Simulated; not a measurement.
**MgCu2 under changes of volume**

One of the cells (14.421 Å³/atom); the others are scaled copies at fixed shape and fractional positions:

```
Cu Mg
1.0
     0.00000    3.51050    3.51050
     3.51050    0.00000    3.51050
     3.51050    3.51050    0.00000
Cu Mg
4 2
Direct
  0.12500 0.62500 0.12500
  0.12500 0.12500 0.62500
  0.62500 0.12500 0.12500
  0.12500 0.12500 0.12500
  0.75000 0.75000 0.75000
  0.50000 0.50000 0.50000
```

```yaml
Program: an electronic-structure code
Functional: PBEsol
Potentials_or_basis: built-in PAW
Cutoff: "420 eV (not typed: the program's choice for these potentials)"
k_mesh: 7 × 7 × 7
Occupations: fermi-dirac, width 0.05 eV
Spin: no spin polarisation
```

| volume (Å³/atom) | energy over the lowest point (meV/atom) | pressure (GPa) |
| --- | --- | --- |
| 13.555 | 3.16 | 3.0 |
| 13.844 | 0.00 | 0.6 |
| 14.132 | 0.88 | -1.5 |
| 14.421 | 5.35 | -3.4 |
| 14.709 | ? | ? |
| 14.998 | 23.54 | -6.6 |
| 15.286 | 36.58 | -7.9 |

Problem. What does the run at 14.709 Å³/atom give?

Solution. Energy over the lowest point 13.02 meV/atom; pressure -5.1 GPa.

Worked out: A Birch-Murnaghan fit of order 3 (a polynomial in V^(-2/3)) to the other rows has its minimum at 13.92 Å³/atom with B0 = V·E''(V) = 105 GPa and B' = 4.6. It gives 13.00 meV/atom at 14.709 Å³/atom, against the run's 13.02, and -dE/dV = -5.1 GPa, against -5.1.

Energies are extrapolated to zero smearing.

Caveats: the PAW data sets come from PBE, with cores solved anew for the run's functional, which leaves a small shift of forces and pressure.

Timing: 7 timed runs behind this (PBEsol single point; inputs of 6 atoms) took 2.5 to 3.5 s of wall time each (median 2.9 s), on 2 threads of Intel Xeon Platinum 8375C (Ice Lake). Launch command: `dft run input.yaml --threads 2 --pin off --max-ram 5632MiB --backend cpu --events-out ev --progress --plain --runs-dir out`. The hosts were shared, so the times are rough. The program was a development build.
